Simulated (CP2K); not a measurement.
Crystal: SiO2.

```
CELL_PARAMETERS angstrom
5.06339 0.00000 0.00000
0.21527 5.05881 0.00000
-2.63933 -2.52940 3.50342
ATOMIC_POSITIONS crystal
Si 0.75000 0.25000 0.50000
Si 0.00000 0.00000 0.00000
O 0.87500 0.02821 0.65321
O 0.77821 0.12500 0.15321
O 0.97179 0.62500 0.84679
O 0.37500 0.22179 0.34679
```

The cell comes from a database or a generator and needn't be the stable form of this composition.

Program: CP2K 2026.2. Alike in all runs: task single point; potentials or basis POTENTIAL_UZH Si GTH-PBE-q4, O GTH-PBE-q6; DZVP-MOLOPT-PBE-GTH basis; no spin polarisation; cell as given; k mesh 8 × 8 × 8; smearing fermi-dirac 0.05 eV.

Question: Order these runs on this cell by their band gap on the k mesh, lowest first.
A. level BLYP
B. level LDA
C. level HLE16
D. level SCAN

Answer: B (6.44 eV), A (6.73 eV), D (7.17 eV), C (7.92 eV).

Caveats: the basis of atomic orbitals isn't converged, which shifts pressures, moduli and gaps; the potentials were made for a functional far from this one (some runs).

A k mesh can miss the band edges.

Wall-clock times with 6 atoms in the input: LDA single point, 23 s; BLYP single point, 24 s; HLE16 single point, 28 s; SCAN single point, 49 s. They ran on 2 MPI ranks of Arm Neoverse V2. Each time covers all that its run computed. The hosts were shared, so the times are rough.
